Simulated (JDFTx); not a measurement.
# HfTe2 (P-3m1) in JDFTx: reference runs

How does HfTe2 come out in PBEsol? The cell is run as given.

Everything below comes from runs of JDFTx 1.7.0 (patched build). Logs are shortened: lines on timing, memory, paths and dates and some standing lists are left out, and cuts for length are marked. The log counts tension as positive stress, the text compression.

## 1. The structure

It takes space group P-3m1 (No. 164, trigonal). Conventional cell: a = 3.992 Å, b = 3.992 Å, c = 7.032 Å, α = 90.00°, β = 90.00°, γ = 120.00°. Hf (site symmetry -3m) has 6 Te at 2.89 Å as nearest neighbours. Te (site symmetry 3m) has 3 Hf at 2.89 Å as nearest neighbours.

The cell is a database's computed one.

## 2. Single point, PBEsol

The input, HfTe2.in:

```
lattice \
    7.5445428678    -3.7722714340     0.0000000000 \
    0.0000000000     6.5337657835     0.0000000000 \
    0.0000000000     0.0000000000    13.2892395309
coords-type Lattice
ion Hf     0.0000000000     0.0000000000     0.0000000000 1
ion Te     0.6666666667     0.3333333333     0.7526993500 1
ion Te     0.3333333333     0.6666666667     0.2473006500 1

ion-species pseudo/Hf.upf
ion-species pseudo/Te.upf
elec-cutoff 40 320
elec-ex-corr gga-PBEsol
kpoint-folding 8 8 4
elec-smearing Fermi 0.0018374661
elec-n-bands 30
electronic-SCF nIterations 100 energyDiffThreshold 1e-09
electronic-minimize nIterations 30 energyDiffThreshold 1e-7
converge-empty-states yes
forces-output-coords Cartesian

dump-name run.$VAR
dump End Ecomponents EigStats BandEigs Kpoints Forces Stress ElecDensity Dtot KEdensity
```

Potentials or basis: PseudoDojo-SR-PBEsol-0.4.1-standard with smoothed tails.

Run with:

```
> jdftx -c 1 -i HfTe2.in -o HfTe2.out
```

The log of the run:

```text
*************** JDFTx 1.7.0 (patched build) ***************

Input parsed successfully to the following command list (including defaults):
[... the input with its defaults ...]

---------- Setting up symmetries ----------

Found 24 point-group symmetries of the bravais lattice
Found 12 space-group symmetries with basis
Applied RMS atom displacement 3.55653e-10 bohrs to make symmetries exact.

---------- Initializing the Grid ----------
R =
[      7.54454     -3.77227            0  ]
[            0      6.53377            0  ]
[            0            0      13.2892  ]
unit cell volume = 655.083
G =
[   0.832812   0.480824         -0  ]
[          0   0.961648          0  ]
[          0         -0   0.472802  ]
Minimum fftbox size, Smin = [  64  64  108  ]
Chosen fftbox size, S = [  64  64  108  ]

---------- Initializing tighter grid for wavefunction operations ----------
R =
[      7.54454     -3.77227            0  ]
[            0      6.53377            0  ]
[            0            0      13.2892  ]
unit cell volume = 655.083
G =
[   0.832812   0.480824         -0  ]
[          0   0.961648          0  ]
[          0         -0   0.472802  ]
Minimum fftbox size, Smin = [  44  44  76  ]
Chosen fftbox size, S = [  48  48  80  ]

---------- Exchange Correlation functional ----------
Initalized PBEsol GGA exchange.
Initalized PBEsol GGA correlation.

---------- Setting up pseudopotentials ----------
Width of ionic core gaussian charges (only for fluid interactions / plotting) set to 0

Reading pseudopotential file 'pseudo/Hf.upf':
  'Hf' pseudopotential, 'PBESOL' functional
  Generated using ONCVPSP code by D. R. Hamann
  12 valence electrons, 4 orbitals, 8 projectors, 1001 radial grid points, with lMax = 3
    5S    l: 0   occupation:  2.0   eigenvalue: -2.463722
    5P    l: 1   occupation:  6.0   eigenvalue: -1.307898
    5D    l: 2   occupation:  2.0   eigenvalue: -0.099752
    6S    l: 0   occupation:  2.0   eigenvalue: -0.188562
  Core radius for overlap checks: 2.38 bohrs.

Reading pseudopotential file 'pseudo/Te.upf':
  'Te' pseudopotential, 'PBESOL' functional
  Generated using ONCVPSP code by D. R. Hamann
  16 valence electrons, 3 orbitals, 6 projectors, 1001 radial grid points, with lMax = 2
    4D    l: 2   occupation: 10.0   eigenvalue: -1.528329
    5S    l: 0   occupation:  2.0   eigenvalue: -0.556831
    5P    l: 1   occupation:  4.0   eigenvalue: -0.219319
  Core radius for overlap checks: 2.04 bohrs.

Initialized 2 species with 3 total atoms.

Folded 1 k-points by 8x8x4 to 256 k-points.

---------- Setting up k-points, bands, fillings ----------
Reduced to 35 k-points under symmetry.
Computing the number of bands and number of electrons
Calculating initial fillings.
nElectrons:  44.000000   nBands: 30   nStates: 35

----- Setting up reduced wavefunction bases (one per k-point) -----
average nbasis = 7915.621 , ideal nbasis = 7915.541

---------- Setting up ewald sum ----------
Optimum gaussian width for ewald sums = 2.885064 bohr.
Real space sum over 1521 unit cells with max indices [  6  6  4  ]
Reciprocal space sum over 2057 terms with max indices [  5  5  8  ]

---------- Allocating electronic variables ----------
Initializing wave functions:  linear combination of atomic orbitals
Note: number of bands (30) exceeds available atomic orbitals (28)
Hf pseudo-atom occupations:   s ( 2 2 )  p ( 6 )  d ( 2 )
Te pseudo-atom occupations:   s ( 2 )  p ( 4 )  d ( 10 )
	FillingsUpdate:  mu: +0.278178317  nElectrons: 44.000000
LCAOMinimize: Iter:   0  F: -236.7528591476809936  |grad|_K:  4.358e-03  alpha:  1.000e+00
	FillingsUpdate:  mu: +0.301245203  nElectrons: 44.000000
LCAOMinimize: Iter:   1  F: -236.7919410969557248  |grad|_K:  3.223e-03  alpha:  7.126e-02  linmin: -3.086e-01  cgtest:  9.107e-01
LCAOMinimize: Encountered beta<0, resetting CG.
[... 11 lines of inner loops ...]
LCAOMinimize: Iter:   6  F: -236.8254581256923075  |grad|_K:  5.199e-06  alpha:  2.304e-01  linmin:  6.203e-04  cgtest:  2.102e-02
	FillingsUpdate:  mu: +0.336806930  nElectrons: 44.000000
LCAOMinimize: Iter:   7  F: -236.8254583944599290  |grad|_K:  5.363e-07  alpha:  6.328e-01  linmin:  8.365e-04  cgtest: -6.694e-02
LCAOMinimize: Converged (|Delta F|<1.000000e-06 for 2 iters).

-------- Electronic minimization -----------
Will mix electronic density at each iteration.
	FillingsUpdate:  mu: +0.336806930  nElectrons: 44.000000
	FillingsUpdate:  mu: +0.325525868  nElectrons: 44.000000
SCF: Cycle:  0   F: -236.848263376674481   dF: -2.280e-02   |Residual|: 9.100e-02   |deigs|: 6.807e-02
	FillingsUpdate:  mu: +0.329625186  nElectrons: 44.000000
SCF: Cycle:  1   F: -236.911368088184446   dF: -6.310e-02   |Residual|: 4.433e-02   |deigs|: 1.020e-02
	FillingsUpdate:  mu: +0.328986603  nElectrons: 44.000000
SCF: Cycle:  2   F: -236.916346461204995   dF: -4.978e-03   |Residual|: 1.864e-02   |deigs|: 3.814e-03
	FillingsUpdate:  mu: +0.329946564  nElectrons: 44.000000
SCF: Cycle:  3   F: -236.917426137561563   dF: -1.080e-03   |Residual|: 6.489e-03   |deigs|: 9.366e-04
	FillingsUpdate:  mu: +0.330620980  nElectrons: 44.000000
SCF: Cycle:  4   F: -236.917480085528979   dF: -5.395e-05   |Residual|: 2.558e-03   |deigs|: 7.096e-04
	FillingsUpdate:  mu: +0.330980164  nElectrons: 44.000000
SCF: Cycle:  5   F: -236.917489407696820   dF: -9.322e-06   |Residual|: 8.855e-04   |deigs|: 5.143e-04
	FillingsUpdate:  mu: +0.331123444  nElectrons: 44.000000
SCF: Cycle:  6   F: -236.917490778098312   dF: -1.370e-06   |Residual|: 3.008e-04   |deigs|: 1.588e-04
	FillingsUpdate:  mu: +0.331113342  nElectrons: 44.000000
SCF: Cycle:  7   F: -236.917490916832321   dF: -1.387e-07   |Residual|: 6.411e-05   |deigs|: 2.189e-05
	FillingsUpdate:  mu: +0.331117117  nElectrons: 44.000000
SCF: Cycle:  8   F: -236.917490950154075   dF: -3.332e-08   |Residual|: 3.762e-05   |deigs|: 1.137e-05
	FillingsUpdate:  mu: +0.331115983  nElectrons: 44.000000
SCF: Cycle:  9   F: -236.917490960262370   dF: -1.011e-08   |Residual|: 1.293e-05   |deigs|: 1.009e-05
	FillingsUpdate:  mu: +0.331116553  nElectrons: 44.000000
SCF: Cycle: 10   F: -236.917490963063045   dF: -2.801e-09   |Residual|: 5.968e-06   |deigs|: 8.304e-06
	FillingsUpdate:  mu: +0.331115956  nElectrons: 44.000000
SCF: Cycle: 11   F: -236.917490964170071   dF: -1.107e-09   |Residual|: 2.871e-06   |deigs|: 1.179e-05
	FillingsUpdate:  mu: +0.331116033  nElectrons: 44.000000
SCF: Cycle: 12   F: -236.917490964528383   dF: -3.583e-10   |Residual|: 8.104e-07   |deigs|: 5.832e-06
	FillingsUpdate:  mu: +0.331115961  nElectrons: 44.000000
SCF: Cycle: 13   F: -236.917490964691922   dF: -1.635e-10   |Residual|: 7.658e-07   |deigs|: 7.261e-06
SCF: Converged (|Delta E|<1.000000e-09 for 2 iters).

Setting wave functions to eigenvectors of Hamiltonian
Converging empty states (this may take a while): |deigs|: 1.262e-04

# Stress tensor in Cartesian coordinates [Eh/a0^3]:
[  7.99958e-05            0            0  ]
[            0  7.99958e-05            0  ]
[            0            0  3.58284e-05  ]

# Ionic positions in lattice coordinates:
ion Hf   0.000000000000000   0.000000000000000   0.000000000000000 1
ion Te   0.666666666666667   0.333333333333333   0.752699350000000 1
ion Te   0.333333333333333   0.666666666666667   0.247300650000000 1

# Forces in Cartesian coordinates:
force Hf   0.000000000000000  -0.000000000000000   0.000000000000000 1
force Te   0.000000000000000   0.000000000000000   0.000074697703539 1
force Te  -0.000000000000000   0.000000000000000  -0.000074697703537 1

# Energy components:
   Eewald =     -145.6120018284515254
       EH =       69.9430964022268284
     Eloc =     -198.8089471641902151
      Enl =      -56.5380590279115225
      Exc =      -62.8918477236892670
 Exc_core =       28.9097897703746227
       KE =      128.0807014998781881
-------------------------------------
     Etot =     -236.9172680717628339
       TS =        0.0002228929290837
-------------------------------------
        F =     -236.9174909646919218

IonicMinimize: Iter:   0  F: -236.917490964691922  |grad|_K:  3.521e-05
IonicMinimize: Converged (|grad|_K<1.000000e-04).

#--- Lowdin population analysis ---
# oxidation-state Hf +0.403
# oxidation-state Te -0.123 -0.123

Dumping 'run.eigStats' ...
	eMin: -1.983258 at state 1 ( [ +0.000000 +0.000000 +0.250000 ] spin 0 )
	HOMO: +0.328108 at state 17 ( [ +0.000000 +0.500000 +0.500000 ] spin 0 )
	mu  : +0.331116
	LUMO: +0.332656 at state 12 ( [ +0.000000 +0.375000 +0.250000 ] spin 0 )
	eMax: +0.613284 at state 32 ( [ +0.250000 +0.375000 +0.000000 ] spin 0 )
	HOMO-LUMO gap: +0.004549
	Optical gap  : +0.019231 at state 0 ( [ +0.000000 +0.000000 +0.000000 ] spin 0 )
Done!
[note: the HOMO, LUMO and gaps printed at the end count levels as full or empty at half filling, so they show a gap where a level is partly filled]
```

Wall time 5.2 min (1 thread of AMD EPYC 7R43 (Zen 3), shared host); peak memory 0.5 GiB.

What came out:

| Property | Result |
| --- | --- |
| Free energy | -6446.8534 eV |
| Pressure | -1.9 GPa |
| Largest force | 0.004 eV/Å |
| Band gap on the k mesh | none (metal or under the smearing width) |
| Loewdin charges | Hf +0.40; Te -0.12 e |

Forces on the atoms (eV/Å):
```
Hf   0.000  0.000  0.000
Te   0.000  0.000  0.004
Te   0.000  0.000 -0.004
```

Levels at points of the mesh, in eV from the Fermi level:
| k point | band 18 | band 19 | band 20 | band 21 | band 22 | band 23 | band 24 | band 25 | band 26 | band 27 |
| --- | --- | --- | --- | --- | --- | --- | --- | --- | --- | --- |
| (0.00, 0.00, 0.00) | -2.18 | -2.18 | -0.21 | 0.31 | 0.31 | 0.85 | 0.88 | 0.88 | 4.00 | 4.00 |
| (0.00, 0.00, 0.50) | -2.22 | -2.15 | -2.15 | 0.18 | 0.18 | 0.87 | 0.87 | 1.33 | 4.32 | 4.32 |
| (0.00, 0.50, 0.00) | -3.45 | -2.60 | -2.32 | -2.19 | -1.27 | 0.11 | 2.33 | 2.33 | 3.38 | 4.61 |
| (0.00, 0.50, 0.50) | -3.91 | -2.56 | -2.32 | -1.32 | -1.04 | -0.08 | 2.33 | 2.34 | 3.72 | 3.86 |

Caveat: the atomic charges don't sum to the cell's charge; this functional lacks dispersion, which binds the layers, so the pressure and a relaxed spacing across them are unreliable. The run has no spin-orbit coupling, so splittings on Hf, Te are missing.
